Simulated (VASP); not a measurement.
# TiSi (Pmm2) in VASP: single point with PBE

Aim: the single point of TiSi with PBE.

Program: VASP 6.6.1. These are calculated values, not measurements. Logs are shortened: lines on timing, memory, paths and dates and some standing lists are left out, and cuts for length are marked.

**1. The crystal as given**

Symmetry: Pmm2, No. 25, orthorhombic system. The conventional cell has a = 3.618 Å, b = 6.492 Å, c = 4.973 Å, α = 90.00°, β = 90.00°, γ = 90.00°. Around Ti (site symmetry mm2) lie 6 Si at 2.41 to 2.63 Å. Ti (site symmetry mm2) is surrounded by 4 Si at 2.44 Å. Ti (site symmetry mm2) is surrounded by 6 Si at 2.51 to 2.58 Å. Ti (site symmetry mm2) is surrounded by 6 Si at 2.31 to 2.54 Å. Si (site symmetry m) is surrounded by 5 Ti at 2.31 to 2.63 Å. Si (site symmetry m) has 6 Ti at 2.41 to 2.58 Å as nearest neighbours.

**2. Single point, PBE**

Input file INCAR:

```
ALGO = Normal
EDIFF = 1E-6
ENCUT = 520
GGA = PE
ISIF = 2
ISMEAR = 0
LASPH = T
LCHARG = F
LREAL = F
LWAVE = F
NBANDS = 42
NELM = 100
PREC = Accurate
SIGMA = 0.02
```

Input file KPOINTS:

```
k-points
0
Gamma
  7 4 6
```

Input file POSCAR:

```
TiSi
1.0
    3.6180000000      0.0000000000      0.0000000000
    0.0000000000      6.4920000000      0.0000000000
    0.0000000000      0.0000000000      4.9730000000
Ti Si
4 4
Direct
    0.0000000000      0.0000000000      0.0000000000
    0.5000000000      0.0000000000      0.5000000000
    0.5000000000      0.5000000000      0.5000000000
    0.0000000000      0.5000000000      0.0000000000
    0.5000000000      0.7120000000      0.0780000000
    0.5000000000      0.2880000000      0.0780000000
    0.0000000000      0.2340000000      0.6250000000
    0.0000000000      0.7660000000      0.6250000000
```

Potentials or basis: VASP PAW PBE potentials, release 54 (Ti_sv, Si).

Command:

```console
$ cat potpaw_PBE.54/Ti_sv/POTCAR potpaw_PBE.54/Si/POTCAR > POTCAR
$ mpirun -np 1 vasp_std > vasp.out
```

OUTCAR:

```text
EDIFF = 1E-6
   ENCUT = 520
   GGA = PE
   ISIF = 2
   ISMEAR = 0
   LASPH = T
   LREAL = F
   NELM = 100
   PREC = Accurate

 ion  position               nearest neighbor table
   1  0.000  0.000  0.000-   7 2.41   8 2.41   5 2.63   6 2.63   5 2.63   6 2.63
   2  0.500  0.000  0.500-   7 2.44   8 2.44   7 2.44   8 2.44   5 2.81   6 2.81
   3  0.500  0.500  0.500-   5 2.51   6 2.51   7 2.58   8 2.58   7 2.58   8 2.58
   4  0.000  0.500  0.000-   5 2.31   6 2.31   5 2.31   6 2.31   7 2.54   8 2.54
   5  0.500  0.712  0.078-   4 2.31   4 2.31   3 2.51   1 2.63   1 2.63   6 2.75   2 2.81   8 2.91
                             8 2.91
   6  0.500  0.288  0.078-   4 2.31   4 2.31   3 2.51   1 2.63   1 2.63   5 2.75   2 2.81   7 2.91
                             7 2.91
   7  0.000  0.234  0.625-   1 2.41   2 2.44   2 2.44   4 2.54   3 2.58   3 2.58   6 2.91   6 2.91
                             8 3.04
   8  0.000  0.766  0.625-   1 2.41   2 2.44   2 2.44   4 2.54   3 2.58   3 2.58   5 2.91   5 2.91
                             7 3.04

  LATTYP: Found a simple orthorhombic cell.
 ALAT       =     3.6180000000
 B/A-ratio  =     1.3745163074
 C/A-ratio  =     1.7943615257

  Lattice vectors:

 A1 = (  -3.6180000000,   0.0000000000,   0.0000000000)
 A2 = (   0.0000000000,   0.0000000000,   4.9730000000)
 A3 = (   0.0000000000,   6.4920000000,   0.0000000000)

Analysis of symmetry for initial positions (statically):
=====================================================================
 Subroutine PRICEL returns:
 Original cell was already a primitive cell.

 Routine SETGRP: Setting up the symmetry group for a
 simple orthorhombic supercell.

 Subroutine GETGRP returns: Found  4 space group operations
 (whereof  4 operations were pure point group operations)
 out of a pool of  8 trial point group operations.

The static configuration has the point symmetry C_2v.

Analysis of symmetry for dynamics (positions and initial velocities):
=====================================================================
 Subroutine PRICEL returns:
 Original cell was already a primitive cell.

 Routine SETGRP: Setting up the symmetry group for a
 simple orthorhombic supercell.

 Subroutine GETGRP returns: Found  4 space group operations
 (whereof  4 operations were pure point group operations)
 out of a pool of  8 trial point group operations.

The dynamic configuration has the point symmetry C_2v.

 Subroutine INISYM returns: Found  4 space group operations
 (whereof  4 operations are pure point group operations),
 and found     1 'primitive' translations

[... 111 lines left out ...]
   NFREE  =      0    steps in history (QN), initial steepest desc. (CG)
   ISIF   =      2    stress and relaxation
   ISYM   =      2    0-nonsym 1-usesym 2-fastsym
   POTIM  = 0.5000    time-step for ionic-motion
   TEBEG  =    0.0;   TEEND  =   0.0 temperature during run
   PSTRESS=    0.0 pullay stress
   NELECT =      64.0000    total number of electrons
   NUPDOWN=      -1.0000    fix difference up-down
   EMIN   =  10.00;   EMAX   =-10.00  energy-range for DOS
   EFERMI =   0.00;   METHOD = LEGACY
   ISMEAR =     0;   SIGMA  =   0.02  broadening in eV -4-tet -1-fermi 0-gaus
   EFERMI_NEDOS =   21; number of points for ismear=-14 and -15
   IALGO  =     38    algorithm
   IMIX   =      4    mixing-type and parameters
     AMIX     =   0.40;   BMIX     =  1.00
     AMIX_MAG =   1.60;   BMIX_MAG =  1.00
  volume/ion in A,a.u.               =      14.60        98.53
  Fermi-wavevector in a.u.,A,eV,Ry     =   1.339614  2.531503 24.416545  1.794565
  Thomas-Fermi vector in A             =   2.467992
   LORBIT       =      0    0 simple, 1 ext, 2 COOP (PROOUT), +10 PAW based schemes
   GGA     = PE    functional components
   LHFCALC =     F    Hartree Fock is set to
   AEXX    =    0.0000 exact exchange contribution
   IVDW    =     0    specifies the selected vdW correction
   LEPSILON=     F    determine dielectric tensor
   LRPA    =     F    only Hartree local field effects (RPA)
 non-spin polarized calculation
 Gauss-broadening in eV      SIGMA  =   0.02
  energy-cutoff  :      520.00
  volume of cell :      116.81
 maximum number of plane-waves:      3172
 NGX is ok and might be reduce to    28
   NGX = 13   NGY = 25   NGZ = 19

 number of electron      64.0000008 magnetization

 Free energy of the ion-electron system (eV)
  ---------------------------------------------------
  ext. energy  EPLUGINS =         0.00000000
  ---------------------------------------------------
  free energy    TOTEN  =       -53.86153479 eV

  energy without entropy =      -53.86026249  energy(sigma->0) =      -53.86089864

 E-fermi :   9.5907     XC(G=0): -11.6686

 val. band max:        9.5879009363   @ k =   0.1429   0.5000   0.3333
 cond. band min:       9.5907843036   @ k =   0.1429   0.5000   0.0000
 fundamental gap:      0.0028833673
 Fermi energy:         9.5906726135

 k-point     1 :       0.0000    0.0000    0.0000
  band No.  band energies     occupation
      1     -46.8929      2.00000
      2     -46.8035      2.00000
      3     -46.7407      2.00000
      4     -46.3816      2.00000
      5     -23.2901      2.00000
      6     -23.2650      2.00000
[... 1069 lines left out ...]
     41      12.8100      0.00000
     42      12.8643      0.00000

 [... further k-points ...]
[... 5 lines left out ...]
  --------------------------------------------------------------------------------------
  -------------------------------------------------------------------------------------
  Total       13.4455505     21.0284810      3.7449678      0.0000000      0.0000000      0.0000000
  in kB      184.4266328    288.4383166     51.3680574      0.0000000      0.0000000      0.0000000
  external PRESSURE =     174.7443356 kB  Pullay stress =       0.0000000 kB

 VOLUME and BASIS-vectors are now :
 -----------------------------------------------------------------------------
  energy-cutoff  :      520.00
  volume of cell :      116.81
      direct lattice vectors                 reciprocal lattice vectors
     3.618000000  0.000000000  0.000000000     0.276395799  0.000000000  0.000000000
     0.000000000  6.492000000  0.000000000     0.000000000  0.154035736  0.000000000
     0.000000000  0.000000000  4.973000000     0.000000000  0.000000000  0.201085864

 POSITION                                       TOTAL-FORCE (eV/Angst)
 -----------------------------------------------------------------------------------
      0.00000      0.00000      0.00000        -0.000000      0.000000      2.578218
      1.80900      0.00000      2.48650        -0.000000      0.000000     -0.776213
      1.80900      3.24600      2.48650        -0.000000      0.000000      1.795114
      0.00000      3.24600      0.00000        -0.000000      0.000000     -0.405215
      1.80900      4.62230      0.38789        -0.000000      3.437680     -0.381487
      1.80900      1.86970      0.38789        -0.000000     -3.437680     -0.381487
      0.00000      1.51913      3.10812         0.000000      1.386808     -1.214465
      0.00000      4.97287      3.10812        -0.000000     -1.386808     -1.214465
 -----------------------------------------------------------------------------------
    total drift:                                0.000000      0.000000     -0.000006

  FREE ENERGIE OF THE ION-ELECTRON SYSTEM (eV)
  ---------------------------------------------------
  free  energy   TOTEN  =       -53.8615347861 eV

  energy  without entropy=      -53.8602624895  energy(sigma->0) =      -53.86089864
```

It took 4.3 min on 1 thread of Intel Xeon Platinum 8259CL at 2.50GHz (Skylake/Cascade Lake), shared host; peak memory 0.32 GiB.

Results:

| Property | Result |
| --- | --- |
| Free energy | -53.8615 eV |
| Pressure | 17.5 GPa |
| Largest force | 3.459 eV/Å |
| Band gap on the k mesh | none (metal or under the smearing width) |

Forces in eV/Å, atoms in the order of the input:
```
Ti   0.000  0.000  2.578
Ti   0.000  0.000 -0.776
Ti   0.000  0.000  1.795
Ti   0.000  0.000 -0.405
Si   0.000  3.438 -0.381
Si   0.000 -3.438 -0.381
Si   0.000  1.387 -1.214
Si   0.000 -1.387 -1.214
```

Caveat: so large a pressure means that the cell lies far from this level's equilibrium, or that cutoff or potentials fall short; forces of over 1 eV/Å show positions far from the minimum, so gaps and moduli don't describe the material at rest.
